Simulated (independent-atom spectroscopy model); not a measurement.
## Li₂CdSnS₄: electron backscattering and penetration

Material: Li₂CdSnS₄, density 3.446 g/cm³ (from a cell in the Crystallography Open Database). Simulated by single-scattering Monte Carlo in a thick homogeneous target (6000 tracks per energy, so values carry statistical noise): Dirac partial-wave elastic cross sections of free atoms and continuous slowing down by the Joy-Luo formula, without straggling or secondary electrons. Tracks are followed down to 3 % of the beam energy or 100 eV, whichever is larger.

Beam tilt 70° from the normal.

| beam (keV) | backscatter coefficient | mean exit energy / beam energy | depth holding 99 % of tracks (nm) | median deposition depth (nm) | radius holding 90 % of exits (nm) |
| --- | --- | --- | --- | --- | --- |
| 3 | 0.56 | 0.77 | 110 | 24 | 72 |
| 15 | 0.58 | 0.81 | 1500 | 370 | 870 |
| 30 | 0.60 | 0.83 | 4600 | 1200 | 2700 |

Run: 0.70 s of CPU time on 1 thread of Intel(R) Xeon(R) Processor @ 2.60GHz (shared host), peak memory 0.87 GiB.
